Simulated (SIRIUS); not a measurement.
# TaS2 (P6_3/mmc) in SIRIUS: reference runs

Reference runs on TaS2: the cell as given.

Everything below comes from runs of SIRIUS 7.12.0. Logs are shortened: lines on timing, memory, paths and dates and some standing lists are left out, and cuts for length are marked. The log counts tension as positive stress, the text compression.

## (1) The structure

It takes space group P6_3/mmc (No. 194, hexagonal). The conventional cell has a = 3.339 Å, b = 3.339 Å, c = 12.551 Å, α = 90.00°, β = 90.00°, γ = 120.00°. Ta (site symmetry -6m2) has 6 S at 2.47 Å as nearest neighbours. Around S (site symmetry 3m) lie 3 Ta at 2.47 Å.

The cell is a database's computed one.

## (2) Single point, PBE

The input, sirius.json:

```json
{
  "control": {
    "processing_unit": "cpu",
    "std_evp_solver_name": "lapack",
    "gen_evp_solver_name": "lapack",
    "verbosity": 2,
    "print_forces": true,
    "ortho_rf": true,
    "use_second_variation": true,
    "rmt_max": 3.0,
    "num_bands_to_print": 24,
    "save_wf": true
  },
  "parameters": {
    "electronic_structure_method": "full_potential_lapwlo",
    "xc_functionals": ["XC_GGA_X_PBE", "XC_GGA_C_PBE"],
    "core_relativity": "dirac",
    "valence_relativity": "iora",
    "num_fv_states": 70,
    "smearing": "fermi_dirac",
    "smearing_width": 0.0018374661,
    "pw_cutoff": 20,
    "gk_cutoff": 3.82,
    "lmax_apw": 11,
    "lmax_rho": 8,
    "lmax_pot": 8,
    "num_mag_dims": 0,
    "auto_rmt": 0,
    "ngridk": [9, 9, 3],
    "shiftk": [0, 0, 0],
    "num_dft_iter": 80,
    "energy_tol": 1e-07,
    "density_tol": 1e-05,
    "use_symmetry": true
  },
  "settings": {"tol_ne": 1e-10},
  "iterative_solver": {"type": "exact"},
  "mixer": {"type": "anderson", "beta": 0.5, "max_history": 8},
  "unit_cell": {
    "lattice_vectors": [[6.3088888683, 0.0, 0.0], [-3.1544444341, 5.4636580295, 0.0], [0.0, 0.0, 23.7180914662]],
    "atom_types": ["S", "Ta"],
    "atom_files": {"S": "S.json", "Ta": "Ta.json"},
    "atoms": {
      "S": [
        [0.3333333333, 0.6666666667, 0.37346722],
        [0.6666666667, 0.3333333333, 0.87346722],
        [0.6666666667, 0.3333333333, 0.62653278],
        [0.3333333333, 0.6666666667, 0.12653278]
      ],
      "Ta": [[0.0, 0.0, 0.75], [0.0, 0.0, 0.25]]
    }
  }
}
```

The input, S.json:

```json
{
  "name": "sulphur",
  "symbol": "S",
  "number": 16,
  "mass": 32.065,
  "rmin": 1e-06,
  "rmt": 2.09,
  "nrmt": 800,
  "rinf": 13.52,
  "core": "1s",
  "valence": [
    {"basis": [{"enu": 0.03, "dme": 0, "n": 0, "auto": 0}, {"enu": 0.03, "dme": 1, "n": 0, "auto": 0}]},
    {"l": 0, "n": 1, "basis": [{"enu": -0.0066, "dme": 0, "n": 0, "auto": 0}]},
    {"l": 1, "n": 2, "basis": [{"enu": 0.13, "dme": 0, "n": 0, "auto": 0}]},
    {"l": 2, "n": 3, "basis": [{"enu": 0.13, "dme": 0, "n": 0, "auto": 0}]},
    {"l": 3, "n": 4, "basis": [{"enu": 0.13, "dme": 0, "n": 0, "auto": 0}]}
  ],
  "lo": [
    {
      "l": 0,
      "basis": [{"enu": -0.0066, "dme": 0, "n": 0, "auto": 0}, {"enu": -0.0066, "dme": 1, "n": 0, "auto": 0}]
    },
    {
      "l": 0,
      "basis": [{"enu": -0.0066, "dme": 1, "n": 0, "auto": 0}, {"enu": -0.0066, "dme": 2, "n": 0, "auto": 0}]
    },
    {
      "l": 0,
      "basis": [{"enu": -7.3463, "dme": 0, "n": 2, "auto": 1}, {"enu": -7.3463, "dme": 1, "n": 2, "auto": 1}]
    },
    {
      "l": 0,
      "basis": [{"enu": -0.0066, "dme": 0, "n": 0, "auto": 0}, {"enu": 2.7406, "dme": 0, "n": 0, "auto": 0}]
    },
    {"l": 1, "basis": [{"enu": 0.13, "dme": 0, "n": 0, "auto": 0}, {"enu": 0.13, "dme": 1, "n": 0, "auto": 0}]},
    {
      "l": 1,
      "basis": [{"enu": -5.3582, "dme": 0, "n": 2, "auto": 1}, {"enu": -5.3582, "dme": 1, "n": 2, "auto": 1}]
    },
    {
      "l": 1,
      "basis": [{"enu": -5.3582, "dme": 1, "n": 2, "auto": 1}, {"enu": 0.13, "dme": 0, "n": 0, "auto": 0}]
    },
    {"l": 1, "basis": [{"enu": 0.13, "dme": 0, "n": 0, "auto": 0}, {"enu": 4.3424, "dme": 0, "n": 0, "auto": 0}]},
    {"l": 2, "basis": [{"enu": 0.13, "dme": 0, "n": 0, "auto": 0}, {"enu": 0.13, "dme": 1, "n": 0, "auto": 0}]},
    {"l": 2, "basis": [{"enu": 0.13, "dme": 1, "n": 0, "auto": 0}, {"enu": 0.13, "dme": 2, "n": 0, "auto": 0}]},
    {"l": 2, "basis": [{"enu": 0.13, "dme": 0, "n": 0, "auto": 0}, {"enu": 3.7013, "dme": 0, "n": 0, "auto": 0}]},
    {"l": 3, "basis": [{"enu": 0.13, "dme": 0, "n": 0, "auto": 0}, {"enu": 0.13, "dme": 1, "n": 0, "auto": 0}]}
  ],
  "free_atom": [... radial grid and density of the free atom, the start of the SCF ...]
}
```

The input, Ta.json:

```json
{
  "name": "tantalum",
  "symbol": "Ta",
  "number": 73,
  "mass": 180.94788,
  "rmin": 1e-06,
  "rmt": 2.41,
  "nrmt": 800,
  "rinf": 15.8,
  "core": "1s2s2p3s3p3d4s4p4d",
  "valence": [
    {"basis": [{"enu": 0.03, "dme": 0, "n": 0, "auto": 0}, {"enu": 0.03, "dme": 1, "n": 0, "auto": 0}]},
    {"l": 0, "n": 1, "basis": [{"enu": 0.13, "dme": 0, "n": 0, "auto": 0}]},
    {"l": 1, "n": 2, "basis": [{"enu": 0.13, "dme": 0, "n": 0, "auto": 0}]},
    {"l": 2, "n": 3, "basis": [{"enu": 0.13, "dme": 0, "n": 0, "auto": 0}]},
    {"l": 3, "n": 4, "basis": [{"enu": 0.13, "dme": 0, "n": 0, "auto": 0}]},
    {"l": 4, "n": 5, "basis": [{"enu": 0.13, "dme": 0, "n": 0, "auto": 0}]}
  ],
  "lo": [
    {"l": 0, "basis": [{"enu": 0.13, "dme": 0, "n": 0, "auto": 0}, {"enu": 0.13, "dme": 1, "n": 0, "auto": 0}]},
    {
      "l": 0,
      "basis": [{"enu": -2.4072, "dme": 0, "n": 5, "auto": 1}, {"enu": -2.4072, "dme": 1, "n": 5, "auto": 1}]
    },
    {
      "l": 0,
      "basis": [{"enu": -2.4072, "dme": 1, "n": 5, "auto": 1}, {"enu": 0.13, "dme": 0, "n": 0, "auto": 0}]
    },
    {"l": 0, "basis": [{"enu": 0.13, "dme": 0, "n": 0, "auto": 0}, {"enu": 2.8848, "dme": 0, "n": 0, "auto": 0}]},
    {"l": 1, "basis": [{"enu": 0.13, "dme": 0, "n": 0, "auto": 0}, {"enu": 0.13, "dme": 1, "n": 0, "auto": 0}]},
    {
      "l": 1,
      "basis": [{"enu": -1.1803, "dme": 0, "n": 5, "auto": 1}, {"enu": -1.1803, "dme": 1, "n": 5, "auto": 1}]
    },
    {
      "l": 1,
      "basis": [{"enu": -1.1803, "dme": 1, "n": 5, "auto": 1}, {"enu": 0.13, "dme": 0, "n": 0, "auto": 0}]
    },
    {"l": 1, "basis": [{"enu": 0.13, "dme": 0, "n": 0, "auto": 0}, {"enu": 3.298, "dme": 0, "n": 0, "auto": 0}]},
    {"l": 2, "basis": [{"enu": 0.13, "dme": 0, "n": 0, "auto": 0}, {"enu": 0.13, "dme": 1, "n": 0, "auto": 0}]},
    {"l": 2, "basis": [{"enu": 0.13, "dme": 1, "n": 0, "auto": 0}, {"enu": 0.13, "dme": 2, "n": 0, "auto": 0}]},
    {"l": 2, "basis": [{"enu": 0.13, "dme": 0, "n": 0, "auto": 0}, {"enu": 2.8159, "dme": 0, "n": 0, "auto": 0}]},
    {"l": 3, "basis": [{"enu": 0.13, "dme": 0, "n": 0, "auto": 0}, {"enu": 0.13, "dme": 1, "n": 0, "auto": 0}]},
    {
      "l": 3,
      "basis": [{"enu": -0.6547, "dme": 0, "n": 4, "auto": 1}, {"enu": -0.6547, "dme": 1, "n": 4, "auto": 1}]
    },
    {
      "l": 3,
      "basis": [{"enu": -0.6547, "dme": 1, "n": 4, "auto": 1}, {"enu": 0.13, "dme": 0, "n": 0, "auto": 0}]
    },
    {"l": 3, "basis": [{"enu": 0.13, "dme": 0, "n": 0, "auto": 0}, {"enu": 4.1244, "dme": 0, "n": 0, "auto": 0}]},
    {"l": 4, "basis": [{"enu": 0.13, "dme": 0, "n": 0, "auto": 0}, {"enu": 0.13, "dme": 1, "n": 0, "auto": 0}]},
    {"l": 4, "basis": [{"enu": 0.13, "dme": 0, "n": 0, "auto": 0}, {"enu": 3.4357, "dme": 0, "n": 0, "auto": 0}]}
  ],
  "free_atom": [... radial grid and density of the free atom, the start of the SCF ...]
}
```

The input, sirius_start.json:

```json
{
  "control": {
    "processing_unit": "cpu",
    "std_evp_solver_name": "lapack",
    "gen_evp_solver_name": "lapack",
    "verbosity": 1,
    "print_forces": false,
    "ortho_rf": true,
    "use_second_variation": true,
    "rmt_max": 3.0,
    "num_bands_to_print": 24,
    "save_wf": false
  },
  "parameters": {
    "electronic_structure_method": "full_potential_lapwlo",
    "xc_functionals": ["XC_LDA_X", "XC_LDA_C_PW"],
    "core_relativity": "dirac",
    "valence_relativity": "iora",
    "num_fv_states": 70,
    "smearing": "fermi_dirac",
    "smearing_width": 0.0055123983,
    "pw_cutoff": 20,
    "gk_cutoff": 3.05,
    "lmax_apw": 11,
    "lmax_rho": 8,
    "lmax_pot": 8,
    "num_mag_dims": 0,
    "auto_rmt": 0,
    "ngridk": [4, 4, 1],
    "shiftk": [0, 0, 0],
    "num_dft_iter": 30,
    "energy_tol": 0.01,
    "density_tol": 0.05,
    "use_symmetry": true
  },
  "settings": {"tol_ne": 1e-10},
  "iterative_solver": {"type": "exact"},
  "mixer": {"type": "anderson", "beta": 0.5, "max_history": 8},
  "unit_cell": {
    "lattice_vectors": [[6.3088888683, 0.0, 0.0], [-3.1544444341, 5.4636580295, 0.0], [0.0, 0.0, 23.7180914662]],
    "atom_types": ["S", "Ta"],
    "atom_files": {"S": "S.json", "Ta": "Ta.json"},
    "atoms": {
      "S": [
        [0.3333333333, 0.6666666667, 0.37346722],
        [0.6666666667, 0.3333333333, 0.87346722],
        [0.6666666667, 0.3333333333, 0.62653278],
        [0.3333333333, 0.6666666667, 0.12653278]
      ],
      "Ta": [[0.0, 0.0, 0.75], [0.0, 0.0, 0.25]]
    }
  }
}
```

Potentials or basis: all-electron FP-LAPW, apw+lo standard.

Run with:

```bash
> OMP_NUM_THREADS=1 sirius.scf --input=sirius_start.json --output=start.json
> OMP_NUM_THREADS=1 sirius.scf --input=sirius.json --output=output.json --task=1
```

Output:

```text
[info] SIRIUS version : 7.12.0
[info] number of MPI ranks           : 1
[info] MPI grid                      : 1 1
[info] maximum number of OMP threads : 1
[fft] FFT context for density and potential
[fft] =====================================
[fft]   plane wave cutoff                     : 20
[fft]   grid size                             : 45 45 160   total : 324000
[fft]   grid limits                           : -22 22   -22 22   -79 80
[fft]   number of G-vectors within the cutoff : 110461
[fft]   number of G-shells                    : 5501
[fft] FFT context for coarse grid
[fft] =====================================
[fft]   plane wave cutoff                     : 7.64
[fft]   grid size                             : 18 18 60   total : 19440
[fft]   grid limits                           : -8 9   -8 9   -29 30
[fft]   number of G-vectors within the cutoff : 6159
[fft]   number of G-shells                    : 395
[unit cell] lattice vectors
[unit cell]   a1 :       6.3088888683      0.0000000000      0.0000000000
[unit cell]   a2 :      -3.1544444341      5.4636580295      0.0000000000
[unit cell]   a3 :       0.0000000000      0.0000000000     23.7180914662
[unit cell] reciprocal lattice vectors
[unit cell]   b1 :       0.9959258181      0.5749980391     -0.0000000000
[unit cell]   b2 :       0.0000000000      1.1499960783      0.0000000000
[unit cell]   b3 :       0.0000000000     -0.0000000000      0.2649110834
[unit cell] unit cell volume :       817.55339415 [a.u.^3]
[unit cell] 1/sqrt(omega)    :         0.03497373
[unit cell] MT volume        :       270.22873328 (33.05%)
[unit cell] IT volume        :       547.32466087 (66.95%)
[unit cell] number of atom types : 2
[unit cell] type id : 0 symbol :  S mt_radius :   2.090000 num_atoms : 4
[unit cell] type id : 1 symbol : Ta mt_radius :   2.410000 num_atoms : 2
[unit cell] total number of atoms : 6
[unit cell] number of symmetry classes : 2
[unit cell] atom id  type id  class id             position                      vector_field
[unit cell] ------------------------------------------------------------------------------------------
[unit cell]      0        0        0      0.33333   0.66667   0.37347      0.00000   0.00000   0.00000
[unit cell]      1        0        0      0.66667   0.33333   0.87347      0.00000   0.00000   0.00000
[unit cell]      2        0        0      0.66667   0.33333   0.62653      0.00000   0.00000   0.00000
[... 467 lines left out ...]
    atom class : 1, core leakage : 3.70957e-06
[find] Charges and magnetic moments
[find] --------------------------------------------------------------------------------
[find] atom      charge    core leakage
[find] --------------------------------------------------------------------------------
[find]    0   14.254432    0.000000e+00
[find]    1   14.254432    0.000000e+00
[find]    2   14.254432    0.000000e+00
[find]    3   14.254432    0.000000e+00
[find]    4   70.493602    3.709574e-06
[find]    5   70.493602    3.709574e-06
[find] total core leakage    : 7.41914715e-06
[find] interstitial charge   : 11.995054
[find] total charge          : 209.999986
[find] Energy
[find] --------------------------------------------------------------------------------
[find] valence_eval_sum               :    -219.62130409
[find] core_eval_sum                  :  -19812.92657066
[find] kinetic energy                 :   36687.15698856
[find] enuc                           :  -40920.56079994
[find] <rho|V^{XC}>                   :    -963.70749842
[find] <rho|E^{XC}>                   :    -737.85028025
[find] <mag|B^{XC}>                   :       0.00000000
[find] <rho|V^{H}>                    :  -55755.99736408
[find] smearing (-TS)                 :      -0.00136034
[find] SCF correction                 :      -0.00000215
[find] Total energy                   :  -32849.25277583 (Ha),  -65698.50555166 (Ry)
[find] Free energy (E-TS)             :  -32849.25413617 (Ha),  -65698.50827235 (Ry)
[find] band gap (eV)                  :       0.00000000
[find] Efermi                         :       0.22644799
[ground_state]
[ground_state] ==== total Forces in Ha/bohr =====
[ground_state] atom:    0, force:      -0.0000000      0.0000000      0.0036914
[ground_state] atom:    1, force:      -0.0000000      0.0000000      0.0036914
[ground_state] atom:    2, force:      -0.0000000      0.0000000     -0.0036914
[ground_state] atom:    3, force:       0.0000000      0.0000000     -0.0036914
[ground_state] atom:    4, force:      -0.0000000     -0.0000000      0.0000000
[ground_state] atom:    5, force:       0.0000000      0.0000000     -0.0000000
[ground_state] ==== contribution from density =====
[ground_state] atom:    0, force:       0.0000000     -0.0000000     -0.0003976
[ground_state] atom:    1, force:       0.0000000     -0.0000000     -0.0003976
[ground_state] atom:    2, force:      -0.0000000     -0.0000000      0.0003976
[ground_state] atom:    3, force:      -0.0000000      0.0000000      0.0003976
[ground_state] atom:    4, force:      -0.0000000     -0.0000000     -0.0000000
[ground_state] atom:    5, force:       0.0000000      0.0000000      0.0000000
[ground_state] ==== contribution from Hartree potential =====
[ground_state] atom:    0, force:      -0.0000000      0.0000000      0.2897861
[ground_state] atom:    1, force:       0.0000000     -0.0000000      0.2897861
[ground_state] atom:    2, force:       0.0000000     -0.0000000     -0.2897861
[ground_state] atom:    3, force:      -0.0000000      0.0000000     -0.2897861
[ground_state] atom:    4, force:      -0.0000000      0.0000000      0.0000000
[ground_state] atom:    5, force:       0.0000000     -0.0000000     -0.0000000
[ground_state] ==== contribution from IBS =====
[ground_state] atom:    0, force:       0.0000000      0.0000000     -0.2856971
[ground_state] atom:    1, force:      -0.0000000      0.0000000     -0.2856971
[ground_state] atom:    2, force:      -0.0000000      0.0000000      0.2856971
[ground_state] atom:    3, force:       0.0000000      0.0000000      0.2856971
[ground_state] atom:    4, force:      -0.0000000     -0.0000000      0.0000000
[ground_state] atom:    5, force:       0.0000000      0.0000000     -0.0000000
```

Wall time 13 min (1 thread of Arm Neoverse V2, shared host); peak memory 1.2 GiB.

What came out:

```
Free energy                                       : -893873.7422 eV
Largest force                                     : 0.190 eV/Å
Band gap on the k mesh                            : none (metal or under the smearing width)
All electrons inside the program's atomic spheres : Ta 70.49; S 14.25 (radii S 2.09, Ta 2.41 bohr)
```

Forces on the atoms (eV/Å):
```
Ta   0.000  0.000  0.000
Ta   0.000  0.000  0.000
S    0.000  0.000  0.190
S    0.000  0.000  0.190
S    0.000  0.000 -0.190
S    0.000  0.000 -0.190
```

Levels at points of the mesh, in eV from the Fermi level:
| k point | band 51 | band 52 | band 53 | band 54 | band 55 | band 56 | band 57 | band 58 |
| --- | --- | --- | --- | --- | --- | --- | --- | --- |
| (0.00, 0.00, 0.00) | -1.38 | -1.36 | -1.36 | -0.45 | 0.73 | 1.62 | 3.18 | 3.18 |

 The run has no spin-orbit coupling, so splittings on Ta are missing.
